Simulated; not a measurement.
Write the native input for the program that does the following.

| Item | Value |
| --- | --- |
| Task | band structure |
| Functional | LDA |
| Potentials or basis | all-electron LAPW, scalar-relativistic |
| Cutoff | 233 eV (chosen from the basis error) |
| Basis error allowed | 0.002 eV/atom |
| k mesh | 9 × 9 × 9 |
| Occupations | fermi-dirac, width 0.05 eV |
| Spin | no spin polarisation |

The system is PdAu3.

```
Au Pd
1.0
    -2.05260    2.05260    4.00265
     2.05260   -2.05260    4.00265
     2.05260    2.05260   -4.00265
Au Pd
3 1
Cartesian
  0.0000 0.0000 4.0026
  2.0526 0.0000 2.0013
  0.0000 2.0526 2.0013
  0.0000 0.0000 0.0000
```

The cell comes from a database or a generator and needn't be the stable form of this composition.

These files were run (other wordings do the same):

input.yaml

```yaml
crystal:
  lattice:
    - [-2.05259754, 2.05259754, 4.0026498]
    - [2.05259754, -2.05259754, 4.0026498]
    - [2.05259754, 2.05259754, -4.0026498]
  atoms:
    - { symbol: Au, position: [0.5, 0.5, 0.0] }
    - { symbol: Au, position: [0.25, 0.75, 0.5] }
    - { symbol: Au, position: [0.75, 0.25, 0.5] }
    - { symbol: Pd, position: [0.0, 0.0, 0.0] }
kpoints:
  mp_grid: { grid: [9, 9, 9] }
  band_path:
    path:
      - [0.0, 0.0, 0.0]
      - [0.0, 0.0, 0.5]
      - [-0.131486881, 0.131486881, 0.5]
      - [-0.3157434405, 0.3157434405, 0.3157434405]
      - [0.0, 0.0, 0.0]
      - [0.5, 0.5, -0.5]
      - [0.3157434405, 0.6842565595, -0.3157434405]
      - [0.0, 0.5, 0.0]
    npoints: 6
scf:
  occupations: { method: fermi_dirac, width: 0.05 }
hamiltonian:
  xc: lda
  pseudopotentials: { kind: all_electron, lapw: { basis_error: 0.002 } }
output:
  forces: true
  stress: true
  eigenvalues: true
```

Potentials or basis: all-electron LAPW, scalar-relativistic.

Launch:

```console
$ dft run input.yaml --threads 2 --pin off --max-ram 8192MiB --backend cpu --events-out ev --progress --plain --runs-dir out
```

Results of the run:

```yaml
Pressure: -10.1 GPa
Band_gap_along_the_path: none (metal or under the smearing width)
```

Caveat: spin-orbit coupling is left out, which moves the levels of the heavy elements.

It took 2.7 min on 2 threads of Intel(R) Xeon(R) Processor @ 2.50GHz (Skylake/Cascade Lake), with other jobs on the host, peak memory 1.1 GiB.
